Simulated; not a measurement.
TaAlO4 (C2/m) at 2 levels of theory

One geometry, relaxed with PBE; plane waves with PAW potentials, scalar-relativistic. No spin polarisation. Gaps are the least over mesh and band path; pressure is positive in compression.

```
Ta Al O
1.0
     6.12859   -1.90457   -0.00041
     6.12859    1.90457   -0.00041
    -1.97893    0.00000    6.20433
Ta Al O
2 2 8
Cartesian
  0.8314 0.0000 1.4472
  9.4469 0.0000 4.7563
  0.8366 0.0000 5.0886
  9.4417 0.0000 1.1149
  0.6873 0.0000 3.2583
  9.5909 0.0000 2.9452
  2.9287 0.0000 0.8805
  7.3496 0.0000 5.3230
  -1.0090 0.0000 5.3586
  11.2873 0.0000 0.8449
  7.4602 0.0000 1.2631
  2.8180 0.0000 4.9404
```

```csv
level,cutoff (eV),k mesh,gap (eV),pressure (GPa)
PBE,420,6×6×4,4.15,0.0
```

Problem. What comes out on the same cell with LDA?

Solution.
| level | cutoff (eV) | k mesh | gap (eV) | pressure (GPa) |
| --- | --- | --- | --- | --- |
| LDA | 420 | 6×6×4 | 4.02 | -10.1 |

Spin-orbit coupling matters for the bands of heavy elements and is left out.

It was relaxed from a cell as deposited in COD.

Wall-clock times with 12 atoms in the input, where recorded: PBE cell relaxation, 53 s; LDA single point, 59 s; PBE single point, 59 s. They ran on one thread of Intel Xeon 6975P-C (Granite Rapids). Each time covers all that its run computed. The hosts were shared, so the times are rough. The program was a development build.
